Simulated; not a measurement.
## Calculated Na-23 nuclear quadrupole resonance for NaCaNb₂O₆F

Cell: a Materials Project structure (computed, not necessarily an observed phase), atoms as given.

```cif
data_NaCaNb2O6F
_symmetry_space_group_name_H-M 'Imma'
_symmetry_Int_Tables_number 74
_cell_length_a 7.4387
_cell_length_b 7.5308
_cell_length_c 10.5755
_cell_angle_alpha 90.000
_cell_angle_beta 90.000
_cell_angle_gamma 90.000
loop_
_atom_site_label
_atom_site_type_symbol
_atom_site_symmetry_multiplicity
_atom_site_Wyckoff_symbol
_atom_site_fract_x
_atom_site_fract_y
_atom_site_fract_z
Na Na 4 c 0.7500 0.2500 0.2500
Ca Ca 4 b 0.0000 0.0000 0.5000
Nb5 Nb 4 a 0.0000 0.5000 0.0000
Nb6 Nb 4 d 0.2500 0.2500 0.7500
O9 O 16 j 0.3034 0.0598 0.6233
O10 O 4 e 0.5000 0.2500 0.4366
O16 O 4 e 0.5000 0.2500 0.8226
F F 4 e 0.0000 0.2500 0.3818
```

One atom of each set is listed; the run and its k-mesh use a cell of 22 atoms with edges of 7.48, 7.48, 7.48 Å.

Method: Kohn–Sham DFT, r2SCAN, plane waves and PAW, scalar-relativistic, 500 eV cutoff, Γ-centred 4×4×4 k-points, Fermi–Dirac smearing 0.02 eV.

Na-23: I = 3/2, Q = 104.0 mb (year-2017 value). Static lattice, zero field.

(1) At which frequencies do the Na-23 NQR lines lie?

Answers

(1) For I = 3/2 there is one line, ν = (|C_Q|/2)(1 + η²/3)^½.

```csv
site,atoms,V_zz (10²¹ V/m²),C_Q (MHz),η,line frequencies (MHz)
Na,2,-0.82,-2.05,0.18,1.03
```

At this cell the r2SCAN pressure is -8 GPa, so with r2SCAN the cell would shrink if it were relaxed. The entry's cell may itself be off. The largest force is 0.4 eV/Å, so the atoms aren't at the calculated equilibrium and relaxing them would move these values.

Hardware: 1 thread of Intel Xeon Platinum 8488C (Sapphire Rapids) (x86_64; 44 cores open to the job, memory cap 2.5 GiB, no GPU), a shared host with a load of 0.3 a core. Wall time 77 s, CPU time 77 s, peak memory 1.8 GiB.
